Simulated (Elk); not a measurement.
An Elk run on W with settings drawn from a wide range, so not all are converged; totals and levels move with the basis, and no second program has checked them. Method: DFT, PBE, all-electron APW+lo, Dirac cores, scalar-relativistic bands (Elk 11.2.3 with local patches). Elk's input is in atomic units.

Command: `OMP_NUM_THREADS=1 elk` The run took 26 s on 1 thread of Arm Neoverse N1, on a shared host, peak memory 0.07 GiB.

```
tasks
  0
  110
  115

xctype
  20

rgkmax
  7.5

gmaxvr
  18

lmaxapw
  8

lmaxo
  8

lmaxi
  3

nrmtscf
  2

nempty
  6

epspot
  1e-06

epsengy
  0.0001

maxscl
  100

swidth
  0.002

stype
  0

lradstp
  4

mixtype
  3

hmaxvr
  4

tforce
  .true.

sppath
  './'

avec
  0.00000000000 3.83614403299 3.83614403299
  3.83614403299 0.00000000000 3.83614403299
  3.83614403299 3.83614403299 0.00000000000

atoms
  1
  'W.in'
  1
  0.000000000000 0.000000000000 0.000000000000   0.000 0.000 0.000

ngridk
  11 11 11
```

Muffin-tin radii in the species files: W 2.12 bohr.

The geometry is COD entry 1534935, unchecked; take it as a test cell.

No spin–orbit coupling, which matters for the heavy atoms here.

**Question.** What does the run give?

**Answer.** It converged; total energy -16166.1052 Ha, charge error 0.0000 e; sphere charges W 70.54 e; gap none; W core levels 1s 69395.7, 2s 11965.1, 2p1/2 11440.5, 2p3/2 10087.5, 3s 2751.5, 3p1/2 2518.1, 3p3/2 2225.5, 3d3/2 1833.2, 3d5/2 1769.6, 4s 563.4, 4p1/2 466.6, 4p3/2 398.9, 4d3/2 240.1, 4d5/2 227.6 eV below the Fermi level; 15 SCF iterations.
